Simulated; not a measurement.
Runs of the program on LaP. Symmetry: Fm-3m, No. 225, cubic system. Conventional cell: a = 6.025 Å, b = 6.025 Å, c = 6.025 Å, α = 90.00°, β = 90.00°, γ = 90.00°. La (site symmetry m-3m) has 6 P at 3.01 Å as nearest neighbours. P (site symmetry m-3m) has 6 La at 3.01 Å as nearest neighbours.

```tsv
level	pressure (GPa)	relaxed volume (Å³/atom)
BLYP	0.0	29.18
BLYP+D3(BJ)	0.0	27.04
LDA	0.0	(a)
PBEsol	0.0	26.72
```

Alike in all rows: task relaxation of cell and atoms; potentials or basis all-electron LAPW, scalar-relativistic; no spin polarisation; cell relaxed; k mesh 8 × 8 × 8; smearing fermi-dirac 0.05 eV; basis error allowed 0.001 eV/atom.

**Question.** Estimate the missing entries.

**Answer.** (a) 26.19.

Runs at the PBE level aren't shown here.

Cost: 4 timed runs behind this (inputs of 2 atoms) needed 6.7 to 7.7 s of wall time each, on 2 threads of Arm Neoverse V2. The hosts were shared with other jobs. The program was a development build.
